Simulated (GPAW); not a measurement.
# ZrS (Fm-3m) in GPAW: a series of runs, part 2 of 3

GPAW 26.7.0. Earlier steps stand in the parts before.

**3. Single point, PBE**

run.py reads:

```python
from ase import Atoms
from ase.dft.bandgap import bandgap
from ase.io import write
from ase.units import GPa
from gpaw import GPAW, PW

atoms = Atoms(['Zr', 'S'],
              cell=[[0.0, 2.625, 2.625],
                    [2.625, 0.0, 2.625],
                    [2.625, 2.625, 0.0]],
              scaled_positions=[[0.0, 0.0, 0.0],
                                [0.5, 0.5, 0.5]],
              pbc=True)

calc = GPAW(mode=PW(600),
            xc='PBE',
            kpts={'size': (9, 9, 9), 'gamma': True},
            occupations={'name': 'methfessel-paxton', 'order': 0, 'width': 0.012},
            nbands=19,
            convergence={'density': 1e-05, 'energy': 1e-05},
            maxiter=150,
            txt='gpaw.txt')
atoms.calc = calc
energy = atoms.get_potential_energy()
forces = atoms.get_forces()
stress = atoms.get_stress()
calc.write('gs.gpw')
write('result.traj', atoms)
print(f'Energy: {energy:.6f} eV')
print('Forces (eV/A):')
print(forces.round(4))
print('Stress (GPa):', (stress / GPa).round(3))
print('Fermi level:', round(calc.get_fermi_level(), 4), 'eV')
print(f'Gap: {bandgap(calc)[0]:.4f} eV, direct: {bandgap(calc, direct=True)[0]:.4f} eV')
```

Potentials or basis: GPAW PAW data sets (gpaw-data 1.2.1), pw.

Run with:

```bash
OMP_NUM_THREADS=1 python run.py
```

gpaw.txt:

```text
__  _  _
 | _ |_)|_||  |
 |__||  | ||/\| - 26.7.0

Input parameters:
  mode=PW(ecut=600.0),
  convergence={'density': 1e-05, 'energy': 1e-05},
  kpts=MonkhorstPack(size=(9, 9, 9), gamma=True),
  maxiter=150,
  nbands=19,
  occupations=Occupations(name='methfessel-paxton', order=0, width=0.012),
  xc=XC(name='PBE')

Diagonalizing LCAO Hamiltonian
Converting LCAO to pw mode

               S

       Zr

Atoms  # Å, Bohr magnetons
|   | symbol |        x |        y |        z |    initial magnetic moments |
|---|--------|----------|----------|----------|-----------------------------|
| 0 |     Zr | 0.000000 | 0.000000 | 0.000000 | ( 0.0000,  0.0000,  0.0000) |
| 1 |      S | 2.625000 | 2.625000 | 2.625000 | ( 0.0000,  0.0000,  0.0000) |

Unit cell  # Å
| periodic |        x |        y |        z |  lengths |    angles |
|----------|----------|----------|----------|----------|-----------|
|      yes | 0.000000 | 2.625000 | 2.625000 | 3.712311 | 60.000000 |
|      yes | 2.625000 | 0.000000 | 2.625000 | 3.712311 | 60.000000 |
|      yes | 2.625000 | 2.625000 | 0.000000 | 3.712311 | 60.000000 |

Number of symmetries: 48
Symmetry operations  # r_c * U_cc + t_c -> r_c
|    | kind |            matrix            |
|----|------|------------------------------|
|  0 |  σ   |  1, 0, 0,  1, 0,-1,  1,-1, 0 |
|  1 |  C2  |  1, 0, 0,  1,-1, 0,  1, 0,-1 |
|  2 |  E   |  1, 0, 0,  0, 1, 0,  0, 0, 1 |
|  3 |  σ   |  1, 0, 0,  0, 0, 1,  0, 1, 0 |
|  4 |  C4  |  1, 0,-1,  1, 0, 0,  1,-1, 0 |
|  5 |  S6  |  1, 0,-1,  1,-1, 0,  1, 0, 0 |
|  6 |  σ   |  1, 0,-1,  0, 1,-1,  0, 0,-1 |
|  7 |  C3  |  1, 0,-1,  0, 0,-1,  0, 1,-1 |
|  8 |  S6  |  1,-1, 0,  1, 0, 0,  1, 0,-1 |
|  9 |  C4  |  1,-1, 0,  1, 0,-1,  1, 0, 0 |
| 10 |  C3  |  1,-1, 0,  0,-1, 1,  0,-1, 0 |
| 11 |  σ   |  1,-1, 0,  0,-1, 0,  0,-1, 1 |
| 12 |  σ   |  0, 1, 0,  1, 0, 0,  0, 0, 1 |
| 13 |  C4  |  0, 1, 0,  0, 1,-1, -1, 1, 0 |
| 14 |  C3  |  0, 1, 0,  0, 0, 1,  1, 0, 0 |
| 15 |  S6  |  0, 1, 0, -1, 1, 0,  0, 1,-1 |
| 16 |  C2  |  0, 1,-1,  1, 0,-1,  0, 0,-1 |
| 17 |  σ   |  0, 1,-1,  0, 1, 0, -1, 1, 0 |
| 18 |  S4  |  0, 1,-1,  0, 0,-1,  1, 0,-1 |
| 19 |  C4  |  0, 1,-1, -1, 1, 0,  0, 1, 0 |
| 20 |  C3  |  0, 0, 1,  1, 0, 0,  0, 1, 0 |
| 21 |  σ   |  0, 0, 1,  0, 1, 0,  1, 0, 0 |
| 22 |  S6  |  0, 0, 1,  0,-1, 1, -1, 0, 1 |
| 23 |  C4  |  0, 0, 1, -1, 0, 1,  0,-1, 1 |
| 24 |  S4  |  0, 0,-1,  1, 0,-1,  0, 1,-1 |
| 25 |  C3  |  0, 0,-1,  0, 1,-1,  1, 0,-1 |
| 26 |  C2  |  0, 0,-1,  0,-1, 0, -1, 0, 0 |
| 27 |  S6  |  0, 0,-1, -1, 0, 0,  0,-1, 0 |
| 28 |  S4  |  0,-1, 1,  1,-1, 0,  0,-1, 0 |
| 29 |  C4  |  0,-1, 1,  0, 0, 1, -1, 0, 1 |
| 30 |  C2  |  0,-1, 1,  0,-1, 0,  1,-1, 0 |
| 31 |  σ   |  0,-1, 1, -1, 0, 1,  0, 0, 1 |
| 32 |  C3  |  0,-1, 0,  1,-1, 0,  0,-1, 1 |
| 33 |  S6  |  0,-1, 0,  0, 0,-1, -1, 0, 0 |
| 34 |  S4  |  0,-1, 0,  0,-1, 1,  1,-1, 0 |
| 35 |  C2  |  0,-1, 0, -1, 0, 0,  0, 0,-1 |
| 36 |  C2  | -1, 1, 0,  0, 1, 0,  0, 1,-1 |
| 37 |  S6  | -1, 1, 0,  0, 1,-1,  0, 1, 0 |
| 38 |  S4  | -1, 1, 0, -1, 0, 1, -1, 0, 0 |
| 39 |  C3  | -1, 1, 0, -1, 0, 0, -1, 0, 1 |
| 40 |  S6  | -1, 0, 1,  0, 0, 1,  0,-1, 1 |
| 41 |  C2  | -1, 0, 1,  0,-1, 1,  0, 0, 1 |
| 42 |  C3  | -1, 0, 1, -1, 1, 0, -1, 0, 0 |
| 43 |  S4  | -1, 0, 1, -1, 0, 0, -1, 1, 0 |
| 44 |  C2  | -1, 0, 0,  0, 0,-1,  0,-1, 0 |
| 45 |  i   | -1, 0, 0,  0,-1, 0,  0, 0,-1 |
| 46 |  σ   | -1, 0, 0, -1, 1, 0, -1, 0, 1 |
| 47 |  C2  | -1, 0, 0, -1, 0, 1, -1, 1, 0 |

BZ-sampling:
  Number of BZ points: 729
  Number of IBZ points: 35

  Monkhorst-Pack size: [9, 9, 9]
  Monkhorst-Pack shift: [0, 0, 0]

K-points  # in reciprocal-cell coordinates
|     |                                coordinates |     weight |
|-----|--------------------------------------------|------------|
|   0 | (  0.00000000,   0.00000000,   0.00000000) | 0.00137174 |
|   1 | (  0.11111111,   0.11111111,   0.00000000) | 0.00823045 |
|   2 | (  0.11111111,   0.11111111,   0.11111111) | 0.01097394 |
|   3 | (  0.22222222,   0.11111111,   0.11111111) | 0.01646091 |
|   4 | (  0.22222222,   0.22222222,   0.00000000) | 0.00823045 |
|   5 | (  0.22222222,   0.22222222,   0.11111111) | 0.03292181 |
|   6 | (  0.22222222,   0.22222222,   0.22222222) | 0.01097394 |
|   7 | (  0.33333333,   0.22222222,   0.11111111) | 0.03292181 |
|   8 | (  0.33333333,   0.22222222,   0.22222222) | 0.03292181 |
|   9 | (  0.33333333,   0.33333333,  -0.33333333) | 0.01646091 |
| ... |                                            |            |
|  34 | (  0.44444444,   0.44444444,   0.44444444) | 0.01097394 |

Plane wave coefficients: 1243
Cutoff: 600.0 eV

Spin-components: 1 (collinear spins)
Bands:           19
Projectors:      11
Spin-degeneracy: 2
Datatype:        complex128

Parallelization:
  kpt:    1
  domain: 1
  band:   1

Density:
  Valence electrons: 18.0
  Components: 1
  Grid points: [21 21 21]
  Charge: 0.0  # |e|

Potential:
  Grid points: [21 21 21]

species:
  Zr:
    name:    Zirconium
    Z:       40.0
    valence: 12
    core:    28
    charge:  0.0  # [|e|]
    compensation charges:
      type: gauss
      rc: 0.40  # [Å]
      lmax: 2
    cutoffs:
      filter: 2.39  # [Å]
      core: 1.59  # [Å]
    projectors
    | kind |    occ | energy [eV] | rcut [Å] |
    |------|--------|-------------|----------|
    |   4s |  2.000 |     -54.478 |    1.323 |
    |   5s |  2.000 |      -4.438 |    1.323 |
    |   4p |  6.000 |     -32.467 |    1.334 |
    |   5p |  0.000 |      -1.470 |    1.334 |
    |   4d |  2.000 |      -3.600 |    1.244 |
    |    d |        |      23.611 |    1.244 |

    Using partial waves for Zr as LCAO basis

  S:
    name:    Sulfur
    Z:       16.0
    valence: 6
    core:    10
    charge:  0.0  # [|e|]
    compensation charges:
      type: gauss
      rc: 0.24  # [Å]
      lmax: 2
    cutoffs:
      filter: 1.77  # [Å]
      core: 1.66  # [Å]
    projectors
    | kind |    occ | energy [eV] | rcut [Å] |
    |------|--------|-------------|----------|
    |   3s |  2.000 |     -17.254 |    0.974 |
    |   3p |  4.000 |      -7.008 |    0.979 |
    |    s |        |       9.957 |    0.974 |
    |    p |        |      20.203 |    0.979 |
    |    d |        |       0.000 |    0.900 |

    Using partial waves for S as LCAO basis

Reference energy: -108751.191133  # eV

eigensolver:
  PPCG
  Converge bands: occupied
  niter=2

density mixing:
  MSR1-Mixer
  Pratt-step length: 0.05
  Maximum mixing coefficient: 0.75
  Old densities: 10
  SVD Regularization: 0.005
  Good broyden scale: 1.0
  Trust region scale: 1.0
  Backstep threshold: 4.0
  History deletion threshold: 6.0
  Fourier metric: weight=20.0, sigma=0.015

occupation numbers:
  Methfessel-Paxton:
    width: 0.0120  # eV
    order: 0

poisson solver:
  ecut: 4800.0  # eV

xc functional:
  name: PBE with 2 nearest neighbor stencil

convergence criteria:
- Maximum integral of absolute [dens]ity change: 1e-05 electrons / valence electron
- Maximum [total energy] change in last 3 cyles: 1e-05 eV / valence electron
- Maximum integral of absolute [eigenst]ate change: 4e-08 eV^2 / valence electron
maximum number of iterations: 150

SCF iterations
|iter     | |      energy | eigst |  dens |
|---------|-|-------------|-------|-------|
|iter:   1| |  -14.416418 | +0.33 |       |
|iter:   2| |  -14.398951 | -1.73 | -1.35 |
|iter:   3| |  -14.306691 | -1.90 | -1.39 |
|iter:   4| |  -14.310427 | -3.26 | -1.90 |
|iter:   5| |  -14.312119 | -3.77 | -2.20 |
|iter:   6| |  -14.312128 | -5.42 | -3.29 |
|iter:   7| |  -14.312128c| -6.80 | -4.06 |
|iter:   8| |  -14.312129c| -7.50c| -4.45 |
|iter:   9| |  -14.312129c| -9.15c| -5.83c|

Converged in 9 steps
Energy contributions relative to reference atoms: (reference = -108751.191133)

Energy contributions:
  Kinetic:           7.712659
  Coulomb:          -7.818737
  Zero:              0.384524
  External:          0.000000
  Xc:              -14.590371
  Entropy:          -0.000406
  Spinorbit:         0.000000
  ----------------------------
  Free energy:     -14.312332
  Extrapolated:    -14.312129

dipole moment: (-19.136472, -19.136472, -19.136472)  # |e|*Ang

Fermi level: 11.231
Eigenvalues  # (at kpt = [0.000, 0.000, 0.000])
| band index |      eig [eV] | occ [0-2] |
|------------|---------------|-----------|
|          0 |       -38.759 |     2.000 |
|        ... |               |           |
|          5 |         7.702 |     2.000 |
|          6 |         7.702 |     2.000 |
|          7 |         7.702 |     2.000 |
|          8 |         9.913 |     2.000 |
|          9 |         9.913 |     2.000 |
|         10 |         9.913 |     2.000 |
|         11 |        10.588 |     2.000 |
|         12 |        10.588 |     2.000 |
|         13 |        13.107 |     0.000 |
|         14 |        18.481 |     0.000 |
|         15 |        23.344 |     0.000 |
|         16 |        23.344 |     0.000 |
|         17 |        23.344 |     0.000 |
|         18 |        27.670 |     0.000 |

No gap
No difference between direct/indirect transitions

Forces  # eV/Ang
|       x |       y |       z |
|---------|---------|---------|
| 0.00000 | 0.00000 | 0.00000 |  # Zr   0
| 0.00000 | 0.00000 | 0.00000 |  # S    1

Stress tensor  # eV/Ang^3
|        x |        y |        z |
|----------|----------|----------|
| 0.014599 | 0.000000 | 0.000000 |
| 0.000000 | 0.014599 | 0.000000 |
| 0.000000 | 0.000000 | 0.014599 |

# Writing to gs.gpw (mode='')
```

Results:

```yaml
Free_energy: -14.3123 eV
Pressure: -2.3 GPa
Band_gap_on_the_k_mesh: none (metal or under the smearing width)
```

Levels at points of the mesh, in eV from the Fermi level:
```
           k point  band 7  band 8  band 9  band 10  band 11  band 12
(0.00, 0.00, 0.00)   -3.53   -3.53   -1.32    -1.32    -1.32    -0.64
```

**4. Single point, PBE**

run.py reads:

```python
from ase.dft.bandgap import bandgap
from ase.io import read, write
from ase.units import GPa
from gpaw import GPAW, PW

atoms = read('POSCAR')

calc = GPAW(mode=PW(600),
            xc='PBE',
            kpts={'size': (9, 9, 9), 'gamma': True},
            occupations={'name': 'methfessel-paxton', 'order': 0, 'width': 0.013000000000000001},
            nbands=19,
            convergence={'density': 1e-05, 'energy': 1e-05},
            maxiter=150,
            txt='gpaw.txt')
atoms.calc = calc
energy = atoms.get_potential_energy()
forces = atoms.get_forces()
stress = atoms.get_stress()
calc.write('gs.gpw')
write('result.traj', atoms)
print(f'Energy: {energy:.6f} eV')
print('Forces (eV/A):')
print(forces.round(4))
print('Stress (GPa):', (stress / GPa).round(3))
print('Fermi level:', round(calc.get_fermi_level(), 4), 'eV')
print(f'Gap: {bandgap(calc)[0]:.4f} eV, direct: {bandgap(calc, direct=True)[0]:.4f} eV')
```

POSCAR reads:

```
ZrS
1.0
    0.0000000000      2.6250000000      2.6250000000
    2.6250000000      0.0000000000      2.6250000000
    2.6250000000      2.6250000000      0.0000000000
Zr S
1 1
Direct
    0.0000000000      0.0000000000      0.0000000000
    0.5000000000      0.5000000000      0.5000000000
```

Potentials or basis: GPAW PAW data sets (gpaw-data 1.2.1), pw.

Run with:

```bash
OMP_NUM_THREADS=1 python run.py
```

gpaw.txt:

```text
__  _  _
 | _ |_)|_||  |
 |__||  | ||/\| - 26.7.0

Input parameters:
  mode=PW(ecut=600.0),
  convergence={'density': 1e-05, 'energy': 1e-05},
  kpts=MonkhorstPack(size=(9, 9, 9), gamma=True),
  maxiter=150,
  nbands=19,
  occupations=Occupations(name='methfessel-paxton', order=0, width=0.013000000000000001),
  xc=XC(name='PBE')

Diagonalizing LCAO Hamiltonian
Converting LCAO to pw mode

               S

       Zr

Atoms  # Å, Bohr magnetons
|   | symbol |        x |        y |        z |    initial magnetic moments |
|---|--------|----------|----------|----------|-----------------------------|
| 0 |     Zr | 0.000000 | 0.000000 | 0.000000 | ( 0.0000,  0.0000,  0.0000) |
| 1 |      S | 2.625000 | 2.625000 | 2.625000 | ( 0.0000,  0.0000,  0.0000) |

Unit cell  # Å
| periodic |        x |        y |        z |  lengths |    angles |
|----------|----------|----------|----------|----------|-----------|
|      yes | 0.000000 | 2.625000 | 2.625000 | 3.712311 | 60.000000 |
|      yes | 2.625000 | 0.000000 | 2.625000 | 3.712311 | 60.000000 |
|      yes | 2.625000 | 2.625000 | 0.000000 | 3.712311 | 60.000000 |

Number of symmetries: 48
Symmetry operations  # r_c * U_cc + t_c -> r_c
|    | kind |            matrix            |
|----|------|------------------------------|
|  0 |  σ   |  1, 0, 0,  1, 0,-1,  1,-1, 0 |
|  1 |  C2  |  1, 0, 0,  1,-1, 0,  1, 0,-1 |
|  2 |  E   |  1, 0, 0,  0, 1, 0,  0, 0, 1 |
|  3 |  σ   |  1, 0, 0,  0, 0, 1,  0, 1, 0 |
|  4 |  C4  |  1, 0,-1,  1, 0, 0,  1,-1, 0 |
|  5 |  S6  |  1, 0,-1,  1,-1, 0,  1, 0, 0 |
|  6 |  σ   |  1, 0,-1,  0, 1,-1,  0, 0,-1 |
|  7 |  C3  |  1, 0,-1,  0, 0,-1,  0, 1,-1 |
|  8 |  S6  |  1,-1, 0,  1, 0, 0,  1, 0,-1 |
|  9 |  C4  |  1,-1, 0,  1, 0,-1,  1, 0, 0 |
| 10 |  C3  |  1,-1, 0,  0,-1, 1,  0,-1, 0 |
[... 173 lines left out ...]
|iter:   1| |  -14.416435 | +0.33 |       |
|iter:   2| |  -14.398967 | -1.73 | -1.35 |
|iter:   3| |  -14.306707 | -1.90 | -1.39 |
|iter:   4| |  -14.310444 | -3.26 | -1.90 |
|iter:   5| |  -14.312136 | -3.77 | -2.20 |
|iter:   6| |  -14.312145 | -5.42 | -3.29 |
|iter:   7| |  -14.312145c| -6.80 | -4.06 |
|iter:   8| |  -14.312145c| -7.50c| -4.45 |
|iter:   9| |  -14.312145c| -9.15c| -5.83c|

Converged in 9 steps
Energy contributions relative to reference atoms: (reference = -108751.191133)

Energy contributions:
  Kinetic:           7.712659
  Coulomb:          -7.818737
  Zero:              0.384524
  External:          0.000000
  Xc:              -14.590371
  Entropy:          -0.000440
  Spinorbit:         0.000000
  ----------------------------
  Free energy:     -14.312366
  Extrapolated:    -14.312145

dipole moment: (-19.136472, -19.136472, -19.136472)  # |e|*Ang

Fermi level: 11.231
Eigenvalues  # (at kpt = [0.000, 0.000, 0.000])
| band index |      eig [eV] | occ [0-2] |
|------------|---------------|-----------|
|          0 |       -38.759 |     2.000 |
|        ... |               |           |
|          5 |         7.702 |     2.000 |
|          6 |         7.702 |     2.000 |
|          7 |         7.702 |     2.000 |
|          8 |         9.913 |     2.000 |
|          9 |         9.913 |     2.000 |
|         10 |         9.913 |     2.000 |
|         11 |        10.588 |     2.000 |
|         12 |        10.588 |     2.000 |
|         13 |        13.107 |     0.000 |
|         14 |        18.481 |     0.000 |
|         15 |        23.344 |     0.000 |
|         16 |        23.344 |     0.000 |
|         17 |        23.344 |     0.000 |
|         18 |        27.670 |     0.000 |

No gap
No difference between direct/indirect transitions

Forces  # eV/Ang
|        x |        y |       z |
|----------|----------|---------|
| -0.00000 |  0.00000 | 0.00000 |  # Zr   0
|  0.00000 | -0.00000 | 0.00000 |  # S    1

Stress tensor  # eV/Ang^3
|         x |         y |         z |
|-----------|-----------|-----------|
|  0.014599 | -0.000000 |  0.000000 |
| -0.000000 |  0.014599 | -0.000000 |
|  0.000000 | -0.000000 |  0.014599 |

# Writing to gs.gpw (mode='')
```

stdout:

```text
Energy: -14.312145 eV
Forces (eV/A):
[[-0.  0.  0.]
 [ 0. -0.  0.]]
Stress (GPa): [ 2.339  2.339  2.339 -0.     0.    -0.   ]
Fermi level: 11.2305 eV
Gap: 0.0000 eV, direct: 0.0000 eV
```

What came out:

```yaml
Free_energy: -14.3124 eV
Pressure: -2.3 GPa
Band_gap_on_the_k_mesh: none (metal or under the smearing width)
```

Levels at points of the mesh, in eV from the Fermi level:
```
           k point  band 6  band 7  band 8  band 9  band 10  band 11  band 12  band 13
(0.00, 0.00, 0.00)   -3.53   -3.53   -3.53   -1.32    -1.32    -1.32    -0.64    -0.64
```

(Part 2 of 3 ends here.)
